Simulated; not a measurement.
LaMg:

```
La Mg
1.0
     3.96500    0.00000    0.00000
     0.00000    3.96500    0.00000
     0.00000    0.00000    3.96500
La Mg
1 1
Direct
  0.50000 0.50000 0.50000
  0.00000 0.00000 0.00000
```

```yaml
Program: an electronic-structure code
Task: single point
Functional: PBE
Potentials_or_basis: all-electron LAPW, scalar-relativistic
Cutoff: 118 eV (chosen from the basis error)
Basis_error_allowed: 0.001 eV/atom
k_mesh: 7 × 7 × 7
Occupations: fermi-dirac, width 0.05 eV
Spin: no spin polarisation
```

On this cell: pressure 0.3 GPa; largest force zero by symmetry; band gap on the k mesh none (metal or under the smearing width).

The same run follows on a disturbed copy (atoms moved at random, drawn with an rms of 0.05 Å):

```
La Mg
1.0
     3.96500    0.00000    0.00000
     0.00000    3.96500    0.00000
     0.00000    0.00000    3.96500
La Mg
1 1
Direct
  0.50984 0.48772 0.51281
  0.00211 0.00095 0.01479
```

Q: What changes?

A: The energy (extrapolated to zero smearing) moves by +2.8 meV/atom; pressure 0.3 GPa; largest force 0.179 eV/Å; band gap on the k mesh none (metal or under the smearing width).

Forces on the atoms (eV/Å):
```
La  -0.090  0.153  0.023
Mg   0.090 -0.153 -0.023
```

Cost: of two timed runs behind this (PBE single point; inputs of 2 atoms), the shorter needed 3.4 s of wall time and the longer 27 s, on 2 threads of AMD EPYC 7R43 (Zen 3). Launch command: `dft run input.yaml --threads 2 --pin off --max-ram 6144MiB --backend cpu --events-out ev --progress --plain --runs-dir out`. The hosts were shared with other jobs. The program was a development build.
